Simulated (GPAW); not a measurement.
Here is a GPAW 26.7.0 calculation.

The input run.py:

```python
from ase import Atoms
from ase.filters import FrechetCellFilter
from ase.io import write
from ase.optimize import BFGS
from ase.units import GPa
from gpaw import GPAW, PW, setup_paths

setup_paths.insert(0, '.')

atoms = Atoms(['Zn', 'Zn'],
              cell=[[2.67, 0.0, 0.0],
                    [-1.335, 2.3122878281, 0.0],
                    [0.0, 0.0, 4.966]],
              scaled_positions=[[0.6666666667, 0.3333333333, 0.75],
                                [0.3333333333, 0.6666666667, 0.25]],
              pbc=True)

calc = GPAW(mode=PW(600),
            xc='PBEsol',
            kpts={'size': (8, 8, 4), 'gamma': True},
            occupations={'name': 'fermi-dirac', 'width': 0.05},
            nbands=21,
            convergence={'density': 1e-05, 'forces': 0.0001},
            maxiter=150,
            txt='gpaw.txt')
atoms.calc = calc
opt = BFGS(FrechetCellFilter(atoms, scalar_pressure=20 * GPa), trajectory='relax.traj', logfile='-')
done = opt.run(fmax=0.02, steps=60)
calc.write('gs.gpw')
write('result.traj', atoms)
print('Converged:', done)
print('Cell:', atoms.cell.cellpar().round(4))
print('Volume:', round(atoms.get_volume(), 4))
print(atoms.get_scaled_positions().round(5))
```

Potentials or basis: PAW data sets generated in the run's folder for this functional, pw.

Launch:

```bash
$ gpaw-setup -f PBEsol Zn
$ OMP_NUM_THREADS=1 python run.py
```

Predict the relaxed volume.

12.07 Å³/atom.

Estimate the space group after relaxing (to 0.05 Å).

P6_3/mmc (No. 194).

What does it give for the relaxed cell?

a = 2.557 Å, b = 2.557 Å, c = 4.261 Å, α = 90.00°, β = 90.00°, γ = 120.00°.

Stress tensor (GPa, compression positive):
```
20.01  0.00  0.00
 0.00 20.01  0.00
 0.00  0.00 19.74
```

Caveat: the real-space grid changes only in steps as the cell moves; the volume moved by over 15 % at a fixed basis, so the end points are rough.

Timing: the PBEsol cell relaxation behind this (2 atoms in its input) took 1.7 min (wall time) on one thread of Arm Neoverse V1. The host was shared with other jobs, which can slow a run.
